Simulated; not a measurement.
# SCF log, TiSiNi

The cell (12 atoms) is TiSiNi as a measured crystal structure (space group Pnma). Source: COD entry 2310665; it may be a high-temperature, high-pressure or metastable form.

The calculation used a development build ahead of 0.2.0, DFT, PBE, PAW, plane waves, scalar-relativistic.

The input:

```yaml
crystal:
  lattice:
    - [6.1484, 0.0, 0.0]
    - [0.0, 3.6698, 0.0]
    - [0.0, 0.0, 7.0173]
  atoms:
    - { symbol: Ni, position: [0.142, 0.25, 0.4391], spin: 2.0 }
    - { symbol: Ni, position: [0.858, 0.75, 0.5609], spin: 2.0 }
    - { symbol: Ni, position: [0.642, 0.25, 0.0609], spin: 2.0 }
    - { symbol: Ni, position: [0.358, 0.75, 0.9391], spin: 2.0 }
    - { symbol: Si, position: [0.7651, 0.25, 0.3771] }
    - { symbol: Si, position: [0.2349, 0.75, 0.6229] }
    - { symbol: Si, position: [0.2651, 0.25, 0.1229] }
    - { symbol: Si, position: [0.7349, 0.75, 0.8771] }
    - { symbol: Ti, position: [0.0212, 0.25, 0.8197], spin: 1.0 }
    - { symbol: Ti, position: [0.9788, 0.75, 0.1803], spin: 1.0 }
    - { symbol: Ti, position: [0.5212, 0.25, 0.6803], spin: 1.0 }
    - { symbol: Ti, position: [0.4788, 0.75, 0.3197], spin: 1.0 }
magnetization:
  spin_polarized: true
hamiltonian:
  xc: pbe
  pseudopotentials: { kind: paw }
basis:
  ecutwfc: 420
kpoints:
  mp_grid: { grid: [4, 6, 3] }
scf:
  occupations: { method: gaussian, width: 0.05 }
  lower_state_search: "off"
  algorithm: density_mixing
  max_iter: 40
  mixing: { algorithm: anderson, ndim: 8, beta: 0.3, preconditioner: none }
output:
  forces: true
  stress: true
```

Program output, abridged:

```
Pseudopotentials: kind: paw
Pseudopotential: Ni, paw, valence charge 18, recommended cutoff 420 eV (normal), Ni.paw
Pseudopotential: Si, paw, valence charge 4, recommended cutoff 420 eV (normal), Si.paw
Pseudopotential: Ti, paw, valence charge 12, recommended cutoff 420 eV (normal), Ti.paw
Functional definition: PBE
Crystal: 12 atoms, lattice volume = 158.334 Å³
Basis set: ecut = 420 eV, 3083 PW (Γ), exchange–correlation on 90×50×96 points (8 copies of the dense FFT grid, shifted against one another)
Bands: 89, of which v1, the nominal top of the filled ones, is band 68 counted from 1 (67 counted from 0)
Symmetry: 8 space group operations
Space group: Pnma (ITA 62), of the structure as read, at distance tolerance 5.4e-5 Å
Magnetic group: BNS 62.441 (UNI 539), of the structure as read, at distance tolerance 5.4e-5 Å
k-points: 24 of 72
Non-local potential: Ni, projectors of the file, l = 0: 3, l = 1: 2, l = 2: 3, l = 3: 1
Non-local potential: Si, projectors of the file, l = 0: 2, l = 1: 2, l = 2: 2
Non-local potential: Ti, projectors of the file, l = 0: 3, l = 1: 2, l = 2: 3, l = 3: 1
Initial density: superposition of atomic densities (chi_scale 0.1, normalization cell)
Starting moments: Σ|m| = 12 μB on 8 of 12 sites
Initial wavefunctions: pseudopotential atomic-orbital guess
Functional: x = pbe(κ = 0.804, μ = 0.2195149727645171), c = pbe(β = 0.06672455060314922)
SCF iter   1: F=—  HF=-35911.083819 eV  |F-HF|=—  |Δ(HF+E_count)|=         —  Δρ=1.52e-1 (↑1.03e-1 ↓1.52e-1)  dr2=2.62e1  dr2_m=2.03e1  M=1.699 μB ∫|m|=2.595 μB  β_m=0.30  ethr=3.10e-3  ⟨swp⟩=5.8  Hψ=15130  notcnv=0  defer=9
SCF iter   2: F=—  HF=-35925.618641 eV  |F-HF|=—  |Δ(HF+E_count)|=    1.45e1  Δρ=2.67e-1 (↑2.43e-1 ↓2.67e-1)  dr2=4.45e2  dr2_m=5.24e-1  M=8.748 μB ∫|m|=9.194 μB  β_m=0.30  ethr=3.10e-3  ⟨swp⟩=4.0  Hψ=10077  notcnv=0  defer=536  κ⁻¹=1.0e0(r=1)
SCF iter   3: F=—  HF=-35910.041959 eV  |F-HF|=—  |Δ(HF+E_count)|=    1.56e1  Δρ=1.21e-1 (↑6.27e-2 ↓1.21e-1)  dr2=1.01e1  dr2_m=1.12e1  M=1.556 μB ∫|m|=2.504 μB  β_m=0.30  ethr=3.10e-3  ⟨swp⟩=3.7  Hψ=9183  notcnv=0  defer=502  κ⁻¹=5.1e-3(r=2)
SCF iter   4: F=—  HF=-35910.137482 eV  |F-HF|=—  |Δ(HF+E_count)|=   9.55e-2  Δρ=7.95e-2 (↑5.29e-2 ↓7.95e-2)  dr2=2.88e0  dr2_m=6.05e0  M=1.274 μB ∫|m|=2.205 μB  β_m=0.30  ethr=3.10e-3  ⟨swp⟩=2.0  Hψ=5330  notcnv=0  defer=597  κ⁻¹=1.4e-4(r=3)
SCF iter   5: F=—  HF=-35910.320027 eV  |F-HF|=—  |Δ(HF+E_count)|=   1.83e-1  Δρ=5.14e-2 (↑5.14e-2 ↓4.33e-2)  dr2=3.52e-1  dr2_m=3.21e0  M=1.100 μB ∫|m|=2.041 μB  β_m=0.30  ethr=2.12e-3  ⟨swp⟩=2.4  Hψ=5049  notcnv=0  defer=601  κ⁻¹=8.5e-6(r=4)
SCF iter   6: F=—  HF=-35910.541330 eV  |F-HF|=—  |Δ(HF+E_count)|=   2.21e-1  Δρ=4.23e-2 (↑3.80e-2 ↓4.23e-2)  dr2=3.44e-2  dr2_m=2.33e0  M=0.667 μB ∫|m|=1.557 μB  β_m=0.30  ethr=2.59e-4  ⟨swp⟩=2.1  Hψ=5277  notcnv=0  defer=608  κ⁻¹=1.7e-6(r=5)
SCF iter   7: F=—  HF=-35910.703796 eV  |F-HF|=—  |Δ(HF+E_count)|=   1.62e-1  Δρ=3.20e-2 (↑3.19e-2 ↓3.20e-2)  dr2=2.84e-3  dr2_m=1.48e0  M=0.484 μB ∫|m|=1.286 μB  β_m=0.36  ethr=2.53e-5  ⟨swp⟩=1.9  Hψ=5455  notcnv=0  defer=606
[... 4 iterations left out ...]
SCF iter  12: F=—  HF=-35910.986737 eV  |F-HF|=—  |Δ(HF+E_count)|=   1.60e-2  Δρ=1.45e-3 (↑1.45e-3 ↓1.30e-3)  dr2=1.61e-4  dr2_m=2.73e-3  M=-0.000 μB ∫|m|=0.101 μB  β_m=1.20  ethr=7.63e-8  ⟨swp⟩=3.0  Hψ=10332  notcnv=0  defer=607  κ⁻¹=9.0e-6(r=5)
SCF iter  13: F=—  HF=-35910.986029 eV  |F-HF|=—  |Δ(HF+E_count)|=   7.08e-4  Δρ=7.67e-4 (↑6.21e-4 ↓7.67e-4)  dr2=9.84e-5  dr2_m=6.76e-4  M=-0.026 μB ∫|m|=0.068 μB  β_m=1.20  ethr=7.63e-8  ⟨swp⟩=2.8  Hψ=7208  notcnv=0  defer=607  κ⁻¹=7.5e-6(r=6)
SCF iter  14: F=—  HF=-35910.987247 eV  |F-HF|=—  |Δ(HF+E_count)|=   1.22e-3  Δρ=3.45e-4 (↑3.45e-4 ↓3.20e-4)  dr2=7.26e-6  dr2_m=1.58e-4  M=-0.013 μB ∫|m|=0.030 μB  β_m=1.20  ethr=7.24e-8  ⟨swp⟩=2.0  Hψ=6933  notcnv=0  defer=607  κ⁻¹=3.5e-6(r=7)
SCF iter  15: F=—  HF=-35910.987470 eV  |F-HF|=—  |Δ(HF+E_count)|=   2.23e-4  Δρ=1.56e-4 (↑1.56e-4 ↓1.43e-4)  dr2=2.96e-6  dr2_m=3.19e-5  M=-0.007 μB ∫|m|=0.015 μB  β_m=0.30  ethr=5.34e-9  ⟨swp⟩=2.0  Hψ=6937  notcnv=0  defer=607  κ⁻¹=3.5e-7(r=7)
SCF iter  16: F=—  HF=-35910.987544 eV  |F-HF|=—  |Δ(HF+E_count)|=   7.43e-5  Δρ=1.94e-5 (↑1.94e-5 ↓1.93e-5)  dr2=1.05e-7  dr2_m=4.99e-7  M=-0.002 μB ∫|m|=0.006 μB  β_m=0.30  ethr=2.18e-9  ⟨swp⟩=2.0  Hψ=6937  notcnv=0  defer=607  κ⁻¹=1.8e-8(r=7)
SCF iter  17: F=—  HF=-35910.987565 eV  |F-HF|=—  |Δ(HF+E_count)|=   2.16e-5  Δρ=1.25e-5 (↑1.17e-5 ↓1.25e-5)  dr2=6.09e-8  dr2_m=1.97e-7  M=-0.001 μB ∫|m|=0.002 μB  β_m=0.30  ethr=7.73e-11  ⟨swp⟩=3.4  Hψ=9078  notcnv=0  defer=607  κ⁻¹=9.9e-7(r=7)
SCF iter  18: F=—  HF=-35910.987567 eV  |F-HF|=—  |Δ(HF+E_count)|=   1.29e-6  Δρ=8.02e-6 (↑6.50e-6 ↓8.02e-6)  dr2=4.51e-8  dr2_m=6.55e-8  M=-0.000 μB ∫|m|=0.001 μB  β_m=1.20  ethr=4.48e-11  ⟨swp⟩=4.0  Hψ=14258  notcnv=0  κ⁻¹=4.1e-7(r=7)
iter 19 did not close the SCF: its close was put off for a magnetic moment that had not settled (scf_convergence_deferred on its scf_iter line)
SCF iter  19: F=-35910.987567 eV  HF=-35910.987567 eV  |F-HF|=9.81e-9  |Δ(HF+E_count)|=   2.15e-7  Δρ=1.76e-6 (↑1.76e-6 ↓1.12e-6)  dr2=4.26e-9  dr2_m=1.93e-9  M=-0.000 μB ∫|m|=0.000 μB  β_m=0.49  ethr=3.32e-11  ⟨swp⟩=4.0  Hψ=11243  notcnv=0  κ⁻¹=1.8e-6(r=7)
iter 20 did not close the SCF: its close was put off for a magnetic moment that had not settled (scf_convergence_deferred on its scf_iter line)
SCF iter  20: F=-35910.987567 eV  HF=-35910.987567 eV  |F-HF|=7.01e-9  |Δ(HF+E_count)|=   8.48e-9  Δρ=6.22e-7 (↑6.22e-7 ↓5.20e-7)  dr2=2.46e-10  dr2_m=4.10e-10  M=-0.000 μB ∫|m|=0.000 μB  β_m=0.45  ethr=3.13e-12  ⟨swp⟩=1.3  Hψ=9916  notcnv=0  κ⁻¹=6.0e-7(r=7)
iter 21 did not close the SCF: its close was put off for a magnetic moment that had not settled (scf_convergence_deferred on its scf_iter line)
SCF iter  21: F=-35910.987567 eV  HF=-35910.987567 eV  |F-HF|=3.48e-9  |Δ(HF+E_count)|=   4.62e-9  Δρ=4.43e-7 (↑4.43e-7 ↓4.20e-7)  dr2=2.27e-11  dr2_m=2.60e-10  M=-0.000 μB ∫|m|=0.000 μB  β_m=0.44  ethr=1.00e-12  ⟨swp⟩=1.0  Hψ=9838  notcnv=0  κ⁻¹=7.4e-7(r=7)
iter 22 did not close the SCF: its close was put off for a magnetic moment that had not settled (scf_convergence_deferred on its scf_iter line)
SCF iter  22: F=-35910.987567 eV  HF=-35910.987567 eV  |F-HF|=1.67e-9  |Δ(HF+E_count)|=   2.22e-9  Δρ=3.83e-7 (↑3.83e-7 ↓2.89e-7)  dr2=3.47e-11  dr2_m=1.59e-10  M=-0.000 μB ∫|m|=0.000 μB  β_m=1.20  ethr=1.00e-12  ⟨swp⟩=1.0  Hψ=8906  notcnv=0  κ⁻¹=2.8e-7(r=7)
SCF iter  23: F=-35910.987567 eV  HF=-35910.987567 eV  |F-HF|=8.73e-11  |Δ(HF+E_count)|=   1.99e-9  Δρ=3.78e-8 (↑3.78e-8 ↓3.07e-8)  dr2=1.82e-12  dr2_m=1.15e-12  M=-0.000 μB ∫|m|=0.000 μB  ethr=1.00e-12  ⟨swp⟩=1.0  Hψ=9662  notcnv=0
WARN: the starting moments were not kept: the SCF closed with an absolute magnetisation of 1.1e-5 μB, where they sum to 12 μB in size (8 sites). That is at most 0.1 of that sum. Measured as dr2_m measures the in/out step, that magnetisation stands 1.3e-11 eV from none, at or under the dr2_threshold of 1.0e-7 eV: it is no larger than a step whose dr2_m would equal this threshold. The system may hold no moment; this SCF shows only that its start led to no more than that. [...]
SCF 1 converged in 23 iterations: F = -35910.987567 eV  dr2 = 1.82e-12
  greatest PAW one-centre occupation: 1.000 electrons in one spin orbital (limit 2), on the Ni atom at site 1 (counted from 0), in its partial waves of l = 1
this state was not tested for a lower state beside it, because the mixer in use, unlike msr1, does not test its closes by its own steps (another_mixer; see scf.mixing.algorithm and scf.lower_state_search)
SCF converged after 23 iterations
Magnetization: -0.0000 μB (68.0000 up, 68.0000 down)
Absolute magnetization: 0.0000 μB (∫|ρ↑−ρ↓|, with the PAW one-centre terms)
Spin contamination: 0.0000 ħ² per cell (⟨S²⟩ above its minimum at these occupations)
Per-site moments (μB) at R_I (Å): [(-5.8929e-7, 0.9547), (-5.8929e-7, 0.9547), (-5.8929e-7, 0.9547), (-5.8929e-7, 0.9547), (1.6092e-7, 0.9547), (1.6092e-7, 0.9547), (1.6092e-7, 0.9547), (1.6092e-7, 0.9547), (-1.0343e-6, 1.0619), (-1.0343e-6, 1.0619), (-1.0343e-6, 1.0619), (-1.0343e-6, 1.0619)]
Free energy (F): -35910.987567 eV
Harris-Foulkes:  -35910.987567 eV  (|F-HF|=8.73e-11)
Internal energy: -35910.983651 eV  (E = F + TS)
E sigma→0 (E₀):  -35910.985609 eV
Entropy (-TS):   -0.003916 eV (-0.326 meV/atom)
Fermi energy:    14.612895 eV
--- Per-component energies (eV) ---
  E_band       = -1855.236850
  E_kinetic    = 2399.488259
  E_local      = -20917.565156  (includes V_loc(G=0)·N_el)
  E_nonlocal   = 2664.049793
  E_hartree    = 8956.290526
  E_xc         = -963.291233
  E_vxc        = -1130.327340  (∫ρ·V_xc dr)
  E_paw        = -12754.108488  (= ΣΔE_a)
  E_vpaw       = -2783.466115  (= ΣTr[D̂ρ^β])
  E_aug_tail   = 0.002694  (compensation charges beyond the density's cutoff)
  E_ewald      = -15295.850046
  E_smearing   = -0.003916  (= −TS)
  E_closure    = 0.000000  (closes the sum)
  Σ components = -35910.987567   (vs F -35910.987567, Δ=0.00e0)
--- Forces (eV/Å), atoms counted from 1 ---
  atom   1  Ni    -0.07909802    -0.00000000     0.12194107
  atom   2  Ni     0.07909802     0.00000000    -0.12194107
  atom   3  Ni    -0.07909802    -0.00000000    -0.12194107
  atom   4  Ni     0.07909802     0.00000000     0.12194107
  atom   5  Si     0.16401380     0.00000000     0.10559505
  atom   6  Si    -0.16401380    -0.00000000    -0.10559505
  atom   7  Si     0.16401380     0.00000000    -0.10559505
  atom   8  Si    -0.16401380     0.00000000     0.10559505
  atom   9  Ti     0.13901323    -0.00000000    -0.07594302
  atom  10  Ti    -0.13901323     0.00000000     0.07594302
  atom  11  Ti     0.13901323    -0.00000000     0.07594302
  atom  12  Ti    -0.13901323     0.00000000    -0.07594302
  max |Σ_I F_I| component: 1.39e-17 eV/Å
--- Stress (GPa, compression-positive) ---
        0.585511      -0.000000      -0.000000
       -0.000000      -0.241774       0.000000
       -0.000000       0.000000       0.530051
  P = ⅓ Tr σ = 0.2913 GPa (2.913 kbar)
```

Only one magnetic start was run, with no search, so the state need not be the lowest. The program warns that the starting moments weren't kept.

The run took 110 s on 2 threads of Arm Neoverse N1, on a shared host, peak memory 0.8 GiB.
